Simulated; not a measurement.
**AlRh: strain energy, fitted**

AlRh, Pm-3m, a = 2.972 Å. The structure is a Materials Project entry; whether it is the stable form wasn't checked. The program: PBEsol, PAW, 420 eV, Γ-centred 14×14×14 mesh on 2 atoms, Gaussian smearing 0.10 eV; no spin polarisation. Series: strain along c alone, the other axes held, atoms fixed by symmetry; x is the strain in per cent. y is the free energy over the unstrained cell, V0 = 13.122 Å³/atom.

```
x (%) y (meV/atom)
 -4.5             ?
 -3.0         14.42
 -1.5          3.45
  0.0          0.00
  1.5          3.09
  3.0         11.31
  4.5         23.29
```

Q: Fit y = c2 x² + c3 x³ to the other rows, turn c2 into a modulus, and predict the missing energy.

A: Least squares on the rows shown. y = 1.4251 x² − 0.060556 x³. In eV per unit strain² c2 is 14.25; this is C33 with relaxed ions (E = ½ C33 V0 ε²): 2 × 14.25 × 160.2 / (13.122) = 348 GPa. At x = -4.5 the fit asked for gives 34.38 meV/atom. The run gave 33.93 meV/atom, so the fit is 0.45 meV/atom too high, 1.3 % of the span of the series, against an rms of 0.07 meV/atom on the fitted rows. The row lies outside the fitted range. With a term in x⁴ added, a fit to the same known rows predicts 33.74 meV/atom, a smaller miss on the other side.

Timing: 7 of the runs behind this (PBEsol single point; inputs of 2 atoms) took 2 to 4.1 s of wall time each (median 3.8 s), on one thread (processor not recorded). The program was a development build.
